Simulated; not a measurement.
CsPH2O4: do the settings matter for the field gradients?

This input was run with an electronic-structure code:

```yaml
crystal:
  lattice:
    - [4.8830021878, 0.0, 0.0]
    - [0.0, 6.372, 0.0]
    - [-2.4076293083, 0.0, 7.5304818646]
  atoms:
    - { symbol: Cs, position: [0.9760739022, 0.7552465378, 0.7362606239], spin: 0.2 }
    - { symbol: Cs, position: [0.0239260978, 0.2552465378, 0.2637393761], spin: 0.2 }
    - { symbol: H, position: [0.8284068165, 0.2480393555, 0.6409413605], spin: 0.2 }
    - { symbol: H, position: [0.1715931835, 0.7480393555, 0.3590586395], spin: 0.2 }
    - { symbol: H, position: [0.5135589382, 0.4897069923, -0.0264342525], spin: 0.2 }
    - { symbol: H, position: [0.4864410618, -0.0102930077, 0.0264342525], spin: 0.2 }
    - { symbol: P, position: [0.4726708895, 0.2425934114, 0.7600673397], spin: 0.2 }
    - { symbol: P, position: [0.5273291105, 0.7425934114, 0.2399326603], spin: 0.2 }
    - { symbol: O, position: [0.1498439032, 0.2497998609, 0.6754157697], spin: 0.2 }
    - { symbol: O, position: [0.8501560968, 0.7497998609, 0.3245842303], spin: 0.2 }
    - { symbol: O, position: [0.6094587039, 0.2497219898, 0.6014799211], spin: 0.2 }
    - { symbol: O, position: [0.3905412961, 0.7497219898, 0.3985200789], spin: 0.2 }
    - { symbol: O, position: [0.5872468198, 0.0515549653, 0.8776816051], spin: 0.2 }
    - { symbol: O, position: [0.4127531802, 0.5515549653, 0.1223183949], spin: 0.2 }
    - { symbol: O, position: [0.588832654, 0.4537368871, 0.8663854693], spin: 0.2 }
    - { symbol: O, position: [0.411167346, 0.9537368871, 0.1336145307], spin: 0.2 }
kpoints:
  mp_grid: { grid: [4, 3, 3] }
scf:
  occupations: { method: fermi_dirac, width: 0.02 }
  algorithm: direct_min
hamiltonian:
  xc: lda
  pseudopotentials: { kind: paw }
output:
  forces: true
  stress: true
  populations: true
  efg:
    quadrupole_moments_barn: { Cs: -0.00343, H: 0.00285783, O: -0.02558 }
    contact_densities: true
  write_density: true
  write_potential: true
  elf: true
  volumetric_format: npy
magnetization:
  spin_polarized: true
```

It converged. Of its output the block on the nuclei alone is shown, without the SCF iterations, energies, forces and stress (one atom of each set):

```
--- PAW observables at the nuclei: V_zz in 10²¹ V/m², potentials from the cell's mean, atoms counted from 1 ---
  atom   1  Cs V_zz =    -0.916776   η = 0.6029   by run symmetry: allowed   C_q = +0.0760 MHz
            electrostatic potential = -9373.108759 V   contact ρ = 1893237.953421 e/Å³   contact ρ_s (e/Å³): all electrons -0.000000, valence -0.000001
  atom   3  H  V_zz =    +2.430201   η = 0.1038   by run symmetry: allowed   C_q = +0.1679 MHz
            electrostatic potential = -36.090324 V   contact ρ = 2.470143 e/Å³   contact ρ_s (e/Å³): all electrons +0.000000, valence +0.000000
  atom   5  H  V_zz =    +1.800127   η = 0.1144   by run symmetry: allowed   C_q = +0.1244 MHz
            electrostatic potential = -36.059187 V   contact ρ = 2.345127 e/Å³   contact ρ_s (e/Å³): all electrons +0.000000, valence +0.000000
  atom   7  P  V_zz =    -3.148321   η = 0.7332   by run symmetry: allowed
            electrostatic potential = -1488.134103 V   contact ρ = 15867.381044 e/Å³   contact ρ_s (e/Å³): all electrons -0.000011, valence -0.000011
  atom   9  O  V_zz =    +8.984880   η = 0.1142   by run symmetry: allowed   C_q = -5.5573 MHz
            electrostatic potential = -619.443548 V   contact ρ = 2123.979204 e/Å³   contact ρ_s (e/Å³): all electrons +0.000007, valence +0.000009
  atom  11  O  V_zz =   +10.670903   η = 0.8370   by run symmetry: allowed   C_q = -6.6002 MHz
            electrostatic potential = -618.495914 V   contact ρ = 2123.149735 e/Å³   contact ρ_s (e/Å³): all electrons +0.000001, valence +0.000002
  atom  13  O  V_zz =    +8.285282   η = 0.3149   by run symmetry: allowed   C_q = -5.1246 MHz
            electrostatic potential = -619.396403 V   contact ρ = 2124.584982 e/Å³   contact ρ_s (e/Å³): all electrons +0.000006, valence +0.000007
  atom  15  O  V_zz =   +10.384491   η = 0.7788   by run symmetry: allowed   C_q = -6.4230 MHz
            electrostatic potential = -618.543399 V   contact ρ = 2123.303902 e/Å³   contact ρ_s (e/Å³): all electrons +0.000001, valence +0.000002
```

(1) Can these gradients be trusted, and how do they compare with a run on standard settings?

Results:

(1) As results of these settings, within the limits told below. Against the standard input the change is `hamiltonian.xc`: pbe → lda; `scf.algorithm`: not typed → direct_min; `magnetization`: not typed → {spin_polarized: true}. A site carries the number of its first atom; V_zz in 10²¹ V/m².

```
site  V_zz standard  η standard  V_zz here  η here
  Cs           0.73        0.94      -0.92    0.60
  H3           2.35        0.11       2.43    0.10
  H5           1.71        0.12       1.80    0.11
   P          -3.22        0.72      -3.15    0.73
  O9           9.35        0.12       8.98    0.11
 O11          11.12        0.86      10.67    0.84
 O13           8.61        0.32       8.29    0.31
 O15          10.84        0.80      10.38    0.78
```

The largest change of V_zz along a kept axis is on O15, from 10.84 to 10.38. In per cent, |V_zz| changes by +4 to +5 on H, -2 on P, -4 on O (all sites that start above 0.5, bar those whose gradient vanishes or changes sign or whose main axis turns by over 40°). On Cs the largest principal value lies along another axis in the second run, so the two V_zz can't be compared directly. At these positions, which the reference run relaxed to, the changed run has forces up to 0.8 eV/Å, so its atoms aren't at their own equilibrium. Its pressure is -3 GPa, against 1 GPa in the reference run. New warnings: seeded moment not kept.

On the reference run: Without spin–orbit coupling (the program notes it for Cs) the gradients can shift by some per cent, and by up to a factor of two, as the program warns.

Of two timed runs behind this (inputs of 16 atoms), the shorter needed 2 min of wall time and the longer 2.1 min, on one thread of Intel Xeon Platinum 8375C (Ice Lake). Launch command: `dft run input.yaml --threads 1 --pin off --max-ram 3072MiB --backend cpu --events-out ev --progress --plain --runs-dir out`. The hosts were shared, so the times are rough. The program was a development build.
